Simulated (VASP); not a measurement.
# TlCu2S2 (Thalcusite) (I4/mmm) in VASP: a series of runs, part 4 of 4

VASP 6.6.1. Earlier steps stand in the parts before.

### Step 6. Band structure, revPBE

The input, INCAR:

```
  PREC = Accurate
  ENCUT = 520
  EDIFF = 1E-6
  ISMEAR = -1
  SIGMA = 0.05
  LREAL = False
  LASPH = True
  NELM = 80
  ALGO = Fast
  ISIF = 2
  LWAVE = False
  LCHARG = False
  LMAXMIX = 4
  GGA = RE
  NBANDS = 32
```

The input, KPOINTS:

```
regular mesh
0
Gamma
  7 7 7
```

The input, POSCAR:

```
TlCu2S2
1.0
   -1.8885500000      1.8885500000      6.6895500000
    1.8885500000     -1.8885500000      6.6895500000
    1.8885500000      1.8885500000     -6.6895500000
Tl Cu S
1 2 2
Direct
    0.0000000000      0.0000000000      0.0000000000
    0.2500000000      0.7500000000      0.5000000000
    0.7500000000      0.2500000000      0.5000000000
    0.6400000000      0.6400000000      0.0000000000
    0.3600000000      0.3600000000      0.0000000000
```

The input, KPOINTS_OPT:

```
path GXYSGZS1NPY1Z,XP
20
line-mode
reciprocal
 0.0000000000  0.0000000000  0.0000000000  G
-0.5000000000  0.5000000000  0.0000000000  X

-0.5000000000  0.5000000000  0.0000000000  X
-0.5000000000  0.5000000000 -0.0398504446  Y

-0.5000000000  0.5000000000 -0.0398504446  Y
-0.2699252223  0.2699252223 -0.2699252223  S

-0.2699252223  0.2699252223 -0.2699252223  S
 0.0000000000  0.0000000000  0.0000000000  G

 0.0000000000  0.0000000000  0.0000000000  G
 0.5000000000  0.5000000000 -0.5000000000  Z

 0.5000000000  0.5000000000 -0.5000000000  Z
 0.2699252223  0.7300747777 -0.7300747777  S1

 0.2699252223  0.7300747777 -0.7300747777  S1
 0.0000000000  0.5000000000 -0.5000000000  N

 0.0000000000  0.5000000000 -0.5000000000  N
-0.2500000000  0.7500000000 -0.2500000000  P

-0.2500000000  0.7500000000 -0.2500000000  P
 0.0398504446  0.9601495554 -0.5000000000  Y1

 0.0398504446  0.9601495554 -0.5000000000  Y1
 0.5000000000  0.5000000000 -0.5000000000  Z

-0.5000000000  0.5000000000  0.0000000000  X
-0.2500000000  0.7500000000 -0.2500000000  P
```

Potentials or basis: VASP PAW PBE potentials, release 64 (Tl_d, Cu, S).

Started as:

```sh
$ cat potpaw_PBE.64/Tl_d/POTCAR potpaw_PBE.64/Cu/POTCAR potpaw_PBE.64/S/POTCAR > POTCAR
$ mpirun -np 1 vasp_std > vasp.out
```

Wall time 14 min (1 thread of Intel Xeon 6975P-C (Granite Rapids), shared host); peak memory 0.46 GiB.

Results (log left out):

* Free energy: -17.5030 eV
* Pressure: 1.7 GPa
* Largest force: 0.648 eV/Å
* Band gap along the path: none (metal or under the smearing width)

Forces in eV/Å, atoms in the order of the input:
```
Tl   0.000  0.000  0.000
Cu   0.000  0.000  0.000
Cu   0.000  0.000  0.000
S    0.000  0.000  0.648
S    0.000  0.000 -0.648
```

Stress tensor (GPa, compression positive):
```
1.81 0.00 0.00
0.00 1.81 0.00
0.00 0.00 1.46
```

Levels at the corners of the path, in eV from the Fermi level:
| point | band 20 | band 21 | band 22 | band 23 | band 24 | band 25 | band 26 | band 27 | band 28 | band 29 |
| --- | --- | --- | --- | --- | --- | --- | --- | --- | --- | --- |
| Γ | -1.27 | -1.19 | -0.25 | 0.01 | 0.01 | 2.39 | 4.40 | 4.68 | 5.49 | 6.27 |
| X | -1.89 | -1.89 | -1.75 | -1.14 | -0.95 | 1.62 | 2.66 | 2.71 | 4.63 | 5.28 |
| X | -1.89 | -1.89 | -1.75 | -1.14 | -0.95 | 1.62 | 2.66 | 2.71 | 4.63 | 5.28 |
| Y | -1.89 | -1.84 | -1.68 | -1.13 | -0.91 | 1.65 | 2.57 | 2.66 | 4.86 | 5.27 |
| Y | -1.89 | -1.84 | -1.68 | -1.13 | -0.91 | 1.65 | 2.57 | 2.66 | 4.86 | 5.27 |
| S | -2.15 | -0.76 | -0.61 | -0.22 | -0.02 | 2.51 | 4.12 | 5.13 | 5.47 | 5.94 |
| S | -2.15 | -0.76 | -0.61 | -0.22 | -0.02 | 2.51 | 4.12 | 5.13 | 5.47 | 5.94 |
| Γ | -1.27 | -1.19 | -0.25 | 0.01 | 0.01 | 2.39 | 4.40 | 4.68 | 5.49 | 6.27 |
| Γ | -1.27 | -1.19 | -0.25 | 0.01 | 0.01 | 2.39 | 4.40 | 4.68 | 5.49 | 6.27 |
| Z | -1.39 | -1.19 | -0.25 | 0.36 | 0.36 | 1.57 | 4.57 | 4.67 | 5.00 | 5.00 |
| Z | -1.39 | -1.19 | -0.25 | 0.36 | 0.36 | 1.57 | 4.57 | 4.67 | 5.00 | 5.00 |
| S1 | -2.15 | -0.76 | -0.61 | -0.22 | -0.02 | 2.51 | 4.12 | 5.13 | 5.47 | 5.94 |
| S1 | -2.15 | -0.76 | -0.61 | -0.22 | -0.02 | 2.51 | 4.12 | 5.13 | 5.47 | 5.94 |
| N | -2.13 | -0.98 | -0.13 | -0.09 | -0.06 | 2.00 | 4.58 | 4.60 | 5.76 | 5.86 |
| N | -2.13 | -0.98 | -0.13 | -0.09 | -0.06 | 2.00 | 4.58 | 4.60 | 5.76 | 5.86 |
| P | -1.89 | -1.89 | -1.89 | -1.02 | -1.02 | 2.08 | 2.08 | 2.50 | 5.25 | 6.24 |
| P | -1.89 | -1.89 | -1.89 | -1.02 | -1.02 | 2.08 | 2.08 | 2.50 | 5.25 | 6.24 |
| Y1 | -1.89 | -1.84 | -1.68 | -1.13 | -0.91 | 1.65 | 2.57 | 2.66 | 4.86 | 5.27 |
| Y1 | -1.89 | -1.84 | -1.68 | -1.13 | -0.91 | 1.65 | 2.57 | 2.66 | 4.86 | 5.27 |
| Z | -1.39 | -1.19 | -0.25 | 0.36 | 0.36 | 1.57 | 4.57 | 4.67 | 5.00 | 5.00 |
| X | -1.89 | -1.89 | -1.75 | -1.14 | -0.95 | 1.62 | 2.66 | 2.71 | 4.63 | 5.28 |
| P | -1.89 | -1.89 | -1.89 | -1.02 | -1.02 | 2.08 | 2.08 | 2.50 | 5.25 | 6.24 |

Caveat: the PAW data sets were made with another functional, which shifts forces and pressure a little; spin-orbit coupling is left out, which moves the levels of the heavy elements; the run has no spin polarisation.

### Step 7. Overview

```tsv
level	potentials or basis	pressure (GPa)	largest force (eV/Å)
LDA	VASP PAW LDA potentials, release 64 (Tl_d, Cu, S)	-7.3	1.12
PBE	VASP PAW PBE potentials, release 64 (Tl_d, Cu, S)	-0.4	0.73
PBEsol	VASP PAW PBE potentials, release 64 (Tl_d, Cu, S)	-4.8	0.93
RPBE	VASP PAW PBE potentials, release 64 (Tl_d, Cu, S)	2.4	0.62
revPBE	VASP PAW PBE potentials, release 64 (Tl_d, Cu, S)	1.7	0.65
```

Alike in all rows: task band structure; no spin polarisation; cell as given; k mesh 7 × 7 × 7; cutoff (eV) 520; smearing fermi-dirac 0.05 eV.

Caveats: spin-orbit coupling is left out, which moves the levels of the heavy elements; the run has no spin polarisation; the PAW data sets were made with another functional, which shifts forces and pressure a little (some runs); forces of over 1 eV/Å show positions far from the minimum, so gaps and moduli don't describe the material at rest (some runs).

Absolute energies hang on the potentials; compare differences alone.
